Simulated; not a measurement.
The system is EuAl2Ge2.

```xyz
5
Lattice="4.2140 0.0000 0.0000 -2.1070 3.6494 0.0000 0.0000 0.0000 7.3200" Properties=species:S:1:pos:R:3 pbc="T T T"
Eu    0.0000    0.0000    0.0000
Ge    2.1070    1.2165    5.3553
Ge    0.0000    2.4330    1.9647
Al    2.1070    1.2165    2.6476
Al    0.0000    2.4330    4.6724
```

- Program: an electronic-structure code
- Task: relaxation of cell and atoms
- Functional: PBEsol
- Dispersion: D4
- Potentials or basis: built-in PAW
- Cutoff: 420 eV (not typed: the program's choice for these potentials)
- k mesh: 7 × 7 × 4
- Occupations: fermi-dirac, width 0.05 eV
- Spin: collinear spin, ferromagnetic start
- Starting moments: [7.0, 0.0, 0.0, 0.0, 0.0] μB

At the start: volume 22.51 Å³/atom.

Task: Where does the relaxation end?

Result: It ends after 5 steps and the volume is 20.94 Å³/atom (-7.0 %); space group P-3m1 (No. 164, to 0.05 Å); moment 6.83 μB per cell.

The path:
```
step  energy change (eV)  largest force (eV/Å)  volume (Å³)
   1              0.0000                0.3050       112.57
   2             -0.1633                0.0515       104.62
   3             -0.1677                0.0261       104.63
   4             -0.1678                0.0026       104.69
   5             -0.1658                0.0026       104.69
```

Final structure:
```
Eu Ge Al
1.0
     4.18625    0.00000    0.00000
    -2.09312    3.62540    0.00000
     0.00000    0.00000    6.89826
Eu Ge Al
1 2 2
Direct
  0.00000 0.00000 0.00000
  0.66667 0.33333 0.74162
  0.33333 0.66667 0.25838
  0.66667 0.33333 0.36563
  0.33333 0.66667 0.63437
```

Caveat: the plane-wave basis is chosen anew once the cell has moved, so the energies of steps on either side of that aren't comparable; without U or exact exchange the f levels are misplaced, which can close gaps and shift moments and volumes; the PAW data sets come from PBE, with cores solved anew for the run's functional, which leaves a small shift of forces and pressure.

Timing: the PBEsol+D4 cell relaxation behind this (5 atoms in its input) took 14 s of wall time on 2 threads of AMD EPYC 9R45 (Zen 5), with a peak memory of 0.6 GiB. Launch command: `dft run input.yaml --threads 2 --pin off --max-ram 5632MiB --backend cpu --events-out ev --progress --plain --runs-dir out`. The host was shared, so the time is rough. The program was a development build.
